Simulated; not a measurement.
InAgTeSe: input, output and frames of a trajectory

The calculation used DFT PBEsol, scalar-relativistic, plane waves, PAW. Settings: plane waves to 420 eV, k-mesh 2×2×2 (shifted by 0.5, 0.5, 0.5 steps), Fermi–Dirac smearing 0.1 eV. The mesh is coarse. No spin polarisation.

16 atoms, starting at 1.04 times the perfect crystal's volume (space group I2_12_12_1, the cell as given, not relaxed at this level); Langevin thermostat at 1200 K (friction 0.005 fs⁻¹), fixed cell; 21 steps of 3 fs. The run is short and not equilibrated.

The run converged.

Time: 90 s on 4 threads of Intel(R) Xeon(R) 6975P-C (Granite Rapids) (shared host), peak memory 2 GiB.

Command:
```bash
dft run input.yaml --threads 4 --pin off --max-ram 5120MiB --backend cpu --events-out ev --progress --plain --runs-dir out
```

Input:
```yaml
crystal:
  lattice:
    - [3.2435923444, 3.2710297142, -6.3166324743]
    - [3.2435923444, 3.2710297142, 6.3166324743]
    - [6.4871846889, -6.5420594285, 0.0]
  atoms:
    - { symbol: In, position: [0.491225, 0.258775, 0.125] }
    - { symbol: In, position: [0.991225, 0.758775, 0.625] }
    - { symbol: In, position: [0.008775, 0.241225, 0.875] }
    - { symbol: In, position: [0.508775, 0.741225, 0.375] }
    - { symbol: Ag, position: [0.993763, 0.756237, 0.125] }
    - { symbol: Ag, position: [0.493763, 0.256237, 0.625] }
    - { symbol: Ag, position: [0.506237, 0.743763, 0.875] }
    - { symbol: Ag, position: [0.006237, 0.243763, 0.375] }
    - { symbol: Te, position: [0.12284825, 0.62284825, 0.37284825] }
    - { symbol: Te, position: [0.62284825, 0.12284825, 0.87284825] }
    - { symbol: Te, position: [0.12715175, 0.62715175, 0.87715175] }
    - { symbol: Te, position: [0.62715175, 0.12715175, 0.37715175] }
    - { symbol: Se, position: [0.62197125, 0.62197125, 0.12802875] }
    - { symbol: Se, position: [0.12197125, 0.12197125, 0.62802875] }
    - { symbol: Se, position: [0.12802875, 0.12802875, 0.12197125] }
    - { symbol: Se, position: [0.62802875, 0.62802875, 0.62197125] }
basis:
  ecutwfc: 420
kpoints:
  mp_grid: { grid: [2, 2, 2], shift: [0.5, 0.5, 0.5] }
hamiltonian:
  xc: pbesol
scf:
  occupations: { method: fermi_dirac, width: 0.1034 }
  lower_state_search: "off"
  convergence: { dr2_threshold: 1.0e-07 }
output:
  forces: true
  stress: true
md:
  timestep: 3.0
  n_steps: 21
  ensemble: nvt_langevin
  temperature: 1200.0
  initial_velocities: maxwell_boltzmann
  seed: 25827
  friction: 0.005
```

Output (its end):
```
...
SCF converged after 7 iterations
Free energy (F): -101495.738632 eV
Harris-Foulkes:  -101495.738632 eV  (|F-HF|=6.34e-9)
Internal energy: -101495.731786 eV  (E = F + TS)
E sigma→0 (E₀):  -101495.735209 eV
Entropy (-TS):   -0.006846 eV (-0.428 meV/atom)
Fermi energy:    6.606393 eV
--- Per-component energies (eV) ---
  E_band       = -4788.572882
  E_kinetic    = 4268.075858
  E_local      = -36767.837949  (includes V_loc(G=0)·N_el)
  E_nonlocal   = -1785.236229
  E_hartree    = 17574.734843
  E_xc         = -2479.531237
  E_vxc        = -2124.924947  (∫ρ·V_xc dr)
  E_paw        = -57498.650312  (= ΣΔE_a)
  E_vpaw       = -3528.108305  (= ΣTr[D̂ρ^β])
  E_aug_tail   = -0.001836  (compensation charges beyond the density's cutoff)
  E_ewald      = -24815.052553
  E_core_change = 7.767629  (= ΣΔE_core)
  E_smearing   = -0.006846  (= −TS)
  E_closure    = 0.000000  (closes the sum)
  Σ components = -101495.738632   (vs F -101495.738632, Δ=0.00e0)
--- Forces (eV/Å), atoms counted from 1 ---
  atom   1  In    -1.24570610     0.63512008     0.99840525
  atom   2  In    -0.34720330     0.21537691    -0.60052036
  atom   3  In     0.99656264     0.23672004    -0.55108556
  atom   4  In    -1.31025140    -1.18284195    -1.11497455
  atom   5  Ag    -0.14319678    -0.17718808    -0.56191464
  atom   6  Ag     0.24361222     0.17729320    -0.27184413
  atom   7  Ag    -0.13692064    -0.05496745    -0.01239341
  atom   8  Ag    -0.15410416    -0.04079806    -0.00142643
  atom   9  Te    -0.47844672     0.65194111    -0.00824963
  atom  10  Te    -0.98200538    -0.93451331     0.36531024
  atom  11  Te     0.77997654    -0.31641998    -0.78411894
  atom  12  Te     1.64663691     0.01845016    -0.06469086
  atom  13  Se     0.71323815     0.07141830     1.11371647
  atom  14  Se     0.16798921     0.94143202     0.56245348
  atom  15  Se     0.72155769    -0.00209139     0.12820295
  atom  16  Se    -0.47177349    -0.23892733     0.80309525
  max |Σ_I F_I| component: 3.49e-5 eV/Å
--- Stress (GPa, compression-positive) ---
       -2.708179       0.630806      -0.132098
        0.630806      -2.539901       0.569505
       -0.132098       0.569505      -2.930849
  P = ⅓ Tr σ = -2.7263 GPa (-27.263 kbar)
--- MD trajectory: 21 steps, t = 0.0 → 63.0 fs ---
  final state: T = 876.0 K   F+E_penalty+E_count = -101495.73863249 eV   E_kin = 1.811611 eV
```

Frames along the run (Å, eV/Å; dE is the potential energy from the first frame):

```xyz
16
Lattice="3.244 3.271 -6.317 3.244 3.271 6.317 6.487 -6.542 0.000" Properties=species:S:1:pos:R:3:forces:R:3 pbc="T T T" time_fs=0.00 dE_eV=0.0000 T_K=1125
In    3.244    1.636   -1.468    0.000    0.000   -0.058
In    9.731    1.636   -1.468    0.000    0.000   -0.058
In    6.487   -4.907    1.468    0.000    0.000   -0.004
In    6.487    1.636    1.468    0.000    0.000   -0.004
Ag    6.487    4.907   -1.500    0.000    0.000   -0.043
Ag    6.487   -1.636   -1.500    0.000    0.000   -0.043
Ag    9.731   -1.636    1.500    0.000    0.000   -0.029
Ag    3.244   -1.636    1.500    0.000    0.000   -0.029
Te    4.837    0.000    3.158   -0.052    0.009    0.037
Te    8.081   -3.271   -3.158   -0.052    0.009    0.037
Te    8.137   -3.271    3.158    0.052   -0.009    0.037
Te    4.893    0.000   -3.158    0.052   -0.009    0.037
Se    4.865    3.231    0.000    0.007   -0.060    0.030
Se    4.865   -3.311    0.000    0.007   -0.060    0.030
Se    1.622    0.040    0.000   -0.007    0.060    0.030
Se    8.109    0.040    0.000   -0.007    0.060    0.030
16
Lattice="3.244 3.271 -6.317 3.244 3.271 6.317 6.487 -6.542 0.000" Properties=species:S:1:pos:R:3:forces:R:3 pbc="T T T" time_fs=6.00 dE_eV=0.0262 T_K=1077
In    3.253    1.626   -1.484   -0.156    0.073   -0.052
In    9.735    1.617   -1.460   -0.043   -0.004   -0.167
In    6.478   -4.895    1.489    0.057    0.010   -0.101
In    6.497    1.668    1.466   -0.095   -0.169   -0.069
Ag    6.521    4.905   -1.467   -0.029   -0.006   -0.130
Ag    6.448   -1.652   -1.493    0.033   -0.023   -0.042
Ag    9.739   -1.642    1.489   -0.017    0.020   -0.017
Ag    3.258   -1.627    1.495   -0.040    0.001   -0.014
Te    4.861   -0.011    3.159   -0.081    0.094   -0.006
Te    8.089   -3.248   -3.170   -0.153   -0.155    0.133
Te    8.129   -3.278    3.162    0.173    0.008    0.031
Te    4.881   -0.004   -3.150    0.191    0.039   -0.038
Se    4.854    3.220   -0.031    0.082    0.018    0.137
Se    4.836   -3.349    0.005    0.102    0.120    0.062
Se    1.600    0.070   -0.014    0.060   -0.013    0.099
Se    8.101    0.054   -0.030   -0.084   -0.014    0.172
16
Lattice="3.244 3.271 -6.317 3.244 3.271 6.317 6.487 -6.542 0.000" Properties=species:S:1:pos:R:3:forces:R:3 pbc="T T T" time_fs=9.00 dE_eV=0.0596 T_K=1072
In    3.257    1.619   -1.492   -0.238    0.122   -0.039
In    9.738    1.610   -1.457   -0.069   -0.016   -0.225
In    6.472   -4.889    1.496    0.088    0.024   -0.144
In    6.506    1.685    1.466   -0.168   -0.249   -0.114
Ag    6.536    4.906   -1.451   -0.041   -0.019   -0.171
Ag    6.429   -1.660   -1.489    0.049   -0.035   -0.040
Ag    9.742   -1.644    1.483   -0.025    0.024   -0.009
Ag    3.266   -1.624    1.491   -0.057    0.004   -0.004
Te    4.874   -0.018    3.159   -0.101    0.144   -0.029
Te    8.093   -3.237   -3.177   -0.205   -0.241    0.190
Te    8.124   -3.282    3.164    0.229    0.021    0.018
Te    4.876   -0.005   -3.144    0.271    0.062   -0.072
Se    4.848    3.216   -0.047    0.125    0.046    0.198
Se    4.819   -3.367    0.007    0.163    0.214    0.085
Se    1.587    0.085   -0.021    0.101   -0.045    0.125
Se    8.097    0.063   -0.043   -0.122   -0.057    0.232
16
Lattice="3.244 3.271 -6.317 3.244 3.271 6.317 6.487 -6.542 0.000" Properties=species:S:1:pos:R:3:forces:R:3 pbc="T T T" time_fs=15.00 dE_eV=0.1729 T_K=1193
In    3.265    1.603   -1.513   -0.437    0.238    0.038
In    9.744    1.597   -1.449   -0.139   -0.075   -0.377
In    6.456   -4.878    1.514    0.196    0.067   -0.248
In    6.524    1.719    1.465   -0.325   -0.411   -0.239
Ag    6.567    4.906   -1.419   -0.068   -0.058   -0.254
Ag    6.390   -1.676   -1.480    0.081   -0.052   -0.043
Ag    9.751   -1.638    1.469   -0.050    0.011    0.003
Ag    3.285   -1.618    1.485   -0.083    0.009    0.004
Te    4.904   -0.030    3.152   -0.153    0.235   -0.050
Te    8.096   -3.214   -3.193   -0.315   -0.425    0.328
Te    8.117   -3.290    3.172    0.324    0.047   -0.034
Te    4.864   -0.007   -3.136    0.466    0.081   -0.136
Se    4.835    3.208   -0.082    0.213    0.089    0.325
Se    4.788   -3.404    0.005    0.293    0.435    0.174
Se    1.558    0.109   -0.033    0.197   -0.062    0.171
Se    8.090    0.079   -0.067   -0.203   -0.130    0.340
16
Lattice="3.244 3.271 -6.317 3.244 3.271 6.317 6.487 -6.542 0.000" Properties=species:S:1:pos:R:3:forces:R:3 pbc="T T T" time_fs=18.00 dE_eV=0.2514 T_K=1184
In    3.270    1.593   -1.525   -0.544    0.294    0.087
In    9.748    1.591   -1.443   -0.186   -0.128   -0.471
In    6.448   -4.874    1.524    0.261    0.104   -0.300
In    6.535    1.736    1.465   -0.407   -0.503   -0.314
Ag    6.585    4.905   -1.406   -0.088   -0.083   -0.291
Ag    6.371   -1.686   -1.475    0.095   -0.056   -0.047
Ag    9.759   -1.632    1.462   -0.067   -0.001    0.006
Ag    3.295   -1.616    1.482   -0.089    0.012    0.005
Te    4.920   -0.037    3.149   -0.174    0.277   -0.063
Te    8.095   -3.203   -3.200   -0.367   -0.519    0.398
Te    8.115   -3.296    3.179    0.358    0.058   -0.070
Te    4.860   -0.007   -3.134    0.566    0.082   -0.159
Se    4.829    3.202   -0.101    0.262    0.117    0.391
Se    4.776   -3.422    0.002    0.367    0.555    0.242
Se    1.544    0.119   -0.039    0.253   -0.060    0.189
Se    8.086    0.084   -0.081   -0.241   -0.151    0.398
16
Lattice="3.244 3.271 -6.317 3.244 3.271 6.317 6.487 -6.542 0.000" Properties=species:S:1:pos:R:3:forces:R:3 pbc="T T T" time_fs=24.00 dE_eV=0.4531 T_K=1290
In    3.275    1.578   -1.553   -0.754    0.375    0.217
In    9.758    1.576   -1.429   -0.319   -0.254   -0.687
In    6.426   -4.867    1.548    0.416    0.193   -0.435
In    6.557    1.767    1.463   -0.603   -0.680   -0.479
Ag    6.625    4.900   -1.384   -0.131   -0.133   -0.357
Ag    6.336   -1.707   -1.463    0.108   -0.053   -0.055
Ag    9.775   -1.623    1.450   -0.093   -0.025    0.005
Ag    3.315   -1.612    1.479   -0.102    0.016    0.001
Te    4.947   -0.051    3.146   -0.187    0.353   -0.087
Te    8.093   -3.181   -3.207   -0.506   -0.725    0.525
Te    8.112   -3.310    3.192    0.417    0.087   -0.134
Te    4.854   -0.006   -3.135    0.762    0.082   -0.171
Se    4.815    3.194   -0.147    0.372    0.162    0.551
Se    4.750   -3.459   -0.005    0.536    0.819    0.413
Se    1.509    0.140   -0.046    0.386   -0.033    0.196
Se    8.077    0.088   -0.103   -0.303   -0.184    0.495
16
Lattice="3.244 3.271 -6.317 3.244 3.271 6.317 6.487 -6.542 0.000" Properties=species:S:1:pos:R:3:forces:R:3 pbc="T T T" time_fs=30.00 dE_eV=0.7052 T_K=1287
In    3.279    1.568   -1.588   -0.942    0.456    0.375
In    9.766    1.557   -1.419   -0.450   -0.386   -0.891
In    6.402   -4.853    1.572    0.559    0.252   -0.578
In    6.578    1.795    1.459   -0.800   -0.860   -0.670
Ag    6.666    4.889   -1.363   -0.169   -0.182   -0.419
Ag    6.305   -1.729   -1.454    0.109   -0.043   -0.059
Ag    9.790   -1.613    1.438   -0.112   -0.042   -0.002
Ag    3.334   -1.607    1.476   -0.113    0.013   -0.007
Te    4.975   -0.068    3.140   -0.213    0.442   -0.115
Te    8.087   -3.160   -3.209   -0.634   -0.908    0.607
Te    8.105   -3.324    3.203    0.493    0.105   -0.190
Te    4.849   -0.007   -3.141    0.971    0.088   -0.148
Se    4.803    3.194   -0.196    0.465    0.175    0.705
Se    4.722   -3.494   -0.013    0.708    1.094    0.587
Se    1.473    0.166   -0.058    0.506    0.005    0.213
Se    8.070    0.088   -0.125   -0.378   -0.210    0.592
16
Lattice="3.244 3.271 -6.317 3.244 3.271 6.317 6.487 -6.542 0.000" Properties=species:S:1:pos:R:3:forces:R:3 pbc="T T T" time_fs=33.00 dE_eV=0.8440 T_K=1269
In    3.279    1.563   -1.607   -1.019    0.517    0.469
In    9.767    1.547   -1.415   -0.493   -0.431   -0.992
In    6.390   -4.845    1.582    0.623    0.276   -0.632
In    6.591    1.807    1.456   -0.910   -0.948   -0.776
Ag    6.684    4.883   -1.351   -0.183   -0.207   -0.448
Ag    6.287   -1.740   -1.448    0.111   -0.038   -0.068
Ag    9.795   -1.608    1.432   -0.116   -0.048   -0.005
Ag    3.343   -1.605    1.472   -0.115    0.012   -0.008
Te    4.990   -0.078    3.136   -0.229    0.487   -0.128
Te    8.084   -3.150   -3.208   -0.695   -0.982    0.630
Te    8.102   -3.330    3.209    0.526    0.107   -0.225
Te    4.845   -0.007   -3.146    1.092    0.093   -0.123
Se    4.798    3.196   -0.220    0.497    0.160    0.771
Se    4.710   -3.510   -0.018    0.780    1.220    0.668
Se    1.456    0.179   -0.065    0.559    0.021    0.219
Se    8.067    0.088   -0.137   -0.427   -0.237    0.648
16
Lattice="3.244 3.271 -6.317 3.244 3.271 6.317 6.487 -6.542 0.000" Properties=species:S:1:pos:R:3:forces:R:3 pbc="T T T" time_fs=39.00 dE_eV=1.1122 T_K=1116
In    3.274    1.552   -1.643   -1.145    0.655    0.667
In    9.764    1.528   -1.415   -0.533   -0.495   -1.127
In    6.364   -4.829    1.593    0.781    0.337   -0.705
In    6.616    1.825    1.447   -1.101   -1.087   -0.962
Ag    6.715    4.868   -1.326   -0.205   -0.251   -0.497
Ag    6.250   -1.763   -1.436    0.120   -0.021   -0.094
Ag    9.805   -1.602    1.415   -0.116   -0.051    0.001
Ag    3.366   -1.600    1.461   -0.120    0.002   -0.009
Te    5.021   -0.093    3.125   -0.289    0.566   -0.147
Te    8.083   -3.133   -3.203   -0.836   -1.109    0.663
Te    8.098   -3.341    3.225    0.562    0.079   -0.324
Te    4.834   -0.005   -3.154    1.344    0.082   -0.094
Se    4.787    3.203   -0.262    0.547    0.115    0.866
Se    4.691   -3.535   -0.033    0.865    1.411    0.801
Se    1.428    0.202   -0.077    0.633    0.053    0.229
Se    8.062    0.088   -0.156   -0.506   -0.284    0.732
16
Lattice="3.244 3.271 -6.317 3.244 3.271 6.317 6.487 -6.542 0.000" Properties=species:S:1:pos:R:3:forces:R:3 pbc="T T T" time_fs=45.00 dE_eV=1.3142 T_K=1037
In    3.266    1.544   -1.676   -1.252    0.756    0.827
In    9.760    1.509   -1.422   -0.525   -0.475   -1.129
In    6.343   -4.809    1.598    0.885    0.321   -0.685
In    6.637    1.835    1.430   -1.217   -1.156   -1.066
Ag    6.741    4.849   -1.294   -0.212   -0.269   -0.534
Ag    6.217   -1.791   -1.432    0.129    0.009   -0.124
Ag    9.820   -1.600    1.397   -0.117   -0.049    0.008
Ag    3.392   -1.589    1.450   -0.132   -0.018   -0.014
Te    5.050   -0.103    3.112   -0.341    0.627   -0.136
Te    8.084   -3.124   -3.196   -0.915   -1.142    0.619
Te    8.095   -3.350    3.240    0.598    0.034   -0.418
Te    4.823    0.000   -3.162    1.540    0.025   -0.106
Se    4.771    3.208   -0.300    0.606    0.088    0.951
Se    4.685   -3.552   -0.042    0.802    1.486    0.810
Se    1.408    0.224   -0.087    0.676    0.060    0.227
Se    8.051    0.083   -0.173   -0.524   -0.294    0.769
16
Lattice="3.244 3.271 -6.317 3.244 3.271 6.317 6.487 -6.542 0.000" Properties=species:S:1:pos:R:3:forces:R:3 pbc="T T T" time_fs=48.00 dE_eV=1.3973 T_K=1003
In    3.262    1.541   -1.690   -1.296    0.792    0.894
In    9.758    1.497   -1.427   -0.507   -0.424   -1.089
In    6.332   -4.799    1.602    0.928    0.307   -0.672
In    6.645    1.841    1.422   -1.257   -1.192   -1.111
Ag    6.752    4.837   -1.276   -0.208   -0.266   -0.546
Ag    6.199   -1.806   -1.432    0.138    0.025   -0.137
Ag    9.829   -1.598    1.388   -0.120   -0.047    0.010
Ag    3.404   -1.583    1.446   -0.136   -0.025   -0.016
Te    5.065   -0.106    3.105   -0.368    0.644   -0.123
Te    8.083   -3.122   -3.192   -0.939   -1.141    0.587
Te    8.094   -3.354    3.249    0.621   -0.003   -0.470
Te    4.818    0.001   -3.165    1.623    0.002   -0.112
Se    4.765    3.210   -0.317    0.631    0.084    0.986
Se    4.682   -3.556   -0.045    0.737    1.473    0.786
Se    1.401    0.235   -0.092    0.679    0.055    0.227
Se    8.045    0.079   -0.180   -0.526   -0.285    0.785
16
Lattice="3.244 3.271 -6.317 3.244 3.271 6.317 6.487 -6.542 0.000" Properties=species:S:1:pos:R:3:forces:R:3 pbc="T T T" time_fs=54.00 dE_eV=1.5079 T_K=844
In    3.249    1.541   -1.715   -1.322    0.775    0.978
In    9.752    1.466   -1.435   -0.425   -0.209   -0.936
In    6.314   -4.777    1.609    0.975    0.272   -0.634
In    6.662    1.846    1.405   -1.326   -1.237   -1.174
Ag    6.768    4.813   -1.245   -0.189   -0.242   -0.557
Ag    6.164   -1.834   -1.430    0.170    0.068   -0.178
Ag    9.850   -1.593    1.372   -0.125   -0.049    0.006
Ag    3.424   -1.575    1.438   -0.139   -0.033   -0.014
Te    5.095   -0.110    3.090   -0.421    0.650   -0.082
Te    8.080   -3.123   -3.185   -0.970   -1.078    0.501
Te    8.096   -3.356    3.265    0.672   -0.103   -0.580
Te    4.811    0.002   -3.173    1.717    0.011   -0.080
Se    4.751    3.211   -0.346    0.681    0.082    1.048
Se    4.681   -3.552   -0.050    0.531    1.320    0.698
Se    1.382    0.254   -0.096    0.690    0.041    0.202
Se    8.032    0.066   -0.193   -0.519   -0.270    0.802
16
Lattice="3.244 3.271 -6.317 3.244 3.271 6.317 6.487 -6.542 0.000" Properties=species:S:1:pos:R:3:forces:R:3 pbc="T T T" time_fs=57.00 dE_eV=1.5404 T_K=886
In    3.242    1.544   -1.725   -1.319    0.734    0.999
In    9.749    1.450   -1.443   -0.385   -0.076   -0.824
In    6.305   -4.768    1.612    0.992    0.261   -0.612
In    6.669    1.848    1.395   -1.335   -1.232   -1.168
Ag    6.775    4.800   -1.232   -0.178   -0.226   -0.561
Ag    6.146   -1.848   -1.430    0.189    0.098   -0.203
Ag    9.860   -1.591    1.367   -0.129   -0.050    0.002
Ag    3.431   -1.568    1.433   -0.143   -0.037   -0.012
Te    5.109   -0.112    3.081   -0.444    0.653   -0.058
Te    8.077   -3.124   -3.181   -0.980   -1.037    0.458
Te    8.098   -3.355    3.271    0.699   -0.169   -0.642
Te    4.809    0.003   -3.175    1.719    0.011   -0.074
Se    4.745    3.212   -0.357    0.701    0.086    1.074
Se    4.680   -3.546   -0.051    0.405    1.202    0.643
Se    1.370    0.261   -0.095    0.706    0.036    0.180
Se    8.024    0.060   -0.198   -0.498   -0.256    0.798
16
Lattice="3.244 3.271 -6.317 3.244 3.271 6.317 6.487 -6.542 0.000" Properties=species:S:1:pos:R:3:forces:R:3 pbc="T T T" time_fs=63.00 dE_eV=1.5874 T_K=876
In    3.224    1.548   -1.739   -1.246    0.635    0.998
In    9.747    1.415   -1.459   -0.347    0.215   -0.601
In    6.290   -4.750    1.615    0.997    0.237   -0.551
In    6.679    1.847    1.373   -1.310   -1.183   -1.115
Ag    6.784    4.773   -1.205   -0.143   -0.177   -0.562
Ag    6.109   -1.881   -1.431    0.244    0.177   -0.272
Ag    9.882   -1.584    1.360   -0.137   -0.055   -0.012
Ag    3.443   -1.551    1.419   -0.154   -0.041   -0.001
Te    5.135   -0.117    3.064   -0.478    0.652   -0.008
Te    8.070   -3.125   -3.173   -0.982   -0.935    0.365
Te    8.102   -3.352    3.283    0.780   -0.316   -0.784
Te    4.810    0.004   -3.180    1.647    0.018   -0.065
Se    4.735    3.217   -0.378    0.713    0.071    1.114
Se    4.674   -3.531   -0.051    0.168    0.941    0.562
Se    1.350    0.276   -0.092    0.722   -0.002    0.128
Se    8.010    0.049   -0.215   -0.472   -0.239    0.803
```